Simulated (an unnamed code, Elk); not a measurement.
## ScPt: Fourier components of the all-electron density

```
CELL_PARAMETERS angstrom
3.27000 0.00000 0.00000
0.00000 3.27000 0.00000
0.00000 0.00000 3.27000
ATOMIC_POSITIONS crystal
Sc 0.50000 0.50000 0.50000
Pt 0.00000 0.00000 0.00000
```

Atoms are numbered in the order listed.

The cell is COD entry 1537628, as deposited and not checked against the literature; nothing was relaxed.

Spin polarisation is left out, and whether a magnetic state lies lower isn't shown here.

Spin–orbit coupling is left out, though it moves levels of the heavy atoms by tenths of an eV or more.

All numbers below come from DFT, PBE, all-electron APW+lo, Dirac cores, scalar-relativistic bands (Elk 11.2.3 with local patches).

Numerical set-up: a Γ-centred 9×9×9 k mesh, Fermi–Dirac smearing of 0.0816 eV, R·Kmax = 8 on the mean sphere radius, lmax = 10, no spin polarisation; the unnamed code's LAPW agrees with Elk's plain run of this crystal in finding no gap (where the two part, Elk's levels and gaps are left out).

|F| is in electrons for the cell listed above (2 atoms), for atoms at rest (no thermal factor, no anomalous dispersion); h k l refer to that cell's reciprocal vectors, one member of each set of equal d and |F|.

(1) List the first reflections with d and |F|.

(2) What is F(000)?

## Answers

(1) 
| h k l | count | d (Å) | sin θ/λ (1/Å) | F modulus (e) |
| --- | --- | --- | --- | --- |
| 1 0 0 | 6 | 3.2700 | 0.153 | 53.47 |
| 0 1 -1 | 12 | 2.3122 | 0.216 | 79.30 |
| 1 1 -1 | 8 | 1.8879 | 0.265 | 47.64 |
| 2 0 0 | 6 | 1.6350 | 0.306 | 70.25 |
| 1 0 2 | 24 | 1.4624 | 0.342 | 44.15 |
| 1 1 2 | 24 | 1.3350 | 0.375 | 64.27 |
| 0 2 -2 | 12 | 1.1561 | 0.432 | 59.70 |
| 1 2 -2 | 24 | 1.0900 | 0.459 | 39.25 |
| 0 3 0 | 6 | 1.0900 | 0.459 | 39.28 |
| 3 0 -1 | 24 | 1.0341 | 0.484 | 56.08 |
| 3 1 1 | 24 | 0.9859 | 0.507 | 37.36 |
| 2 -2 2 | 8 | 0.9440 | 0.530 | 53.23 |
| 2 3 0 | 24 | 0.9069 | 0.551 | 35.67 |
| 1 -2 -3 | 48 | 0.8739 | 0.572 | 50.77 |
| 0 4 0 | 6 | 0.8175 | 0.612 | 48.64 |
| 2 -2 -3 | 24 | 0.7931 | 0.630 | 32.82 |
| 4 0 1 | 24 | 0.7931 | 0.630 | 32.85 |
| 4 1 -1 | 24 | 0.7707 | 0.649 | 46.82 |
| 3 3 0 | 12 | 0.7707 | 0.649 | 46.85 |
| 3 3 1 | 24 | 0.7502 | 0.666 | 31.60 |
| 2 4 0 | 24 | 0.7312 | 0.684 | 45.21 |
| 2 4 -1 | 48 | 0.7136 | 0.701 | 30.49 |
| 2 -3 3 | 24 | 0.6972 | 0.717 | 43.76 |
| 2 -4 -2 | 24 | 0.6675 | 0.749 | 42.40 |
| 3 4 0 | 24 | 0.6540 | 0.765 | 28.50 |
| 5 0 0 | 6 | 0.6540 | 0.765 | 28.52 |
| 3 -4 -1 | 48 | 0.6413 | 0.780 | 41.17 |
| 5 0 -1 | 24 | 0.6413 | 0.780 | 41.14 |
| 1 1 5 | 24 | 0.6293 | 0.795 | 27.63 |
| 3 -3 3 | 8 | 0.6293 | 0.795 | 27.61 |

(2) The number of electrons in the cell, 99.

Wall time of the runs with 2 atoms in the input: unnamed code, 39 s. They ran on one thread (processor not recorded). The unnamed code was a development build.
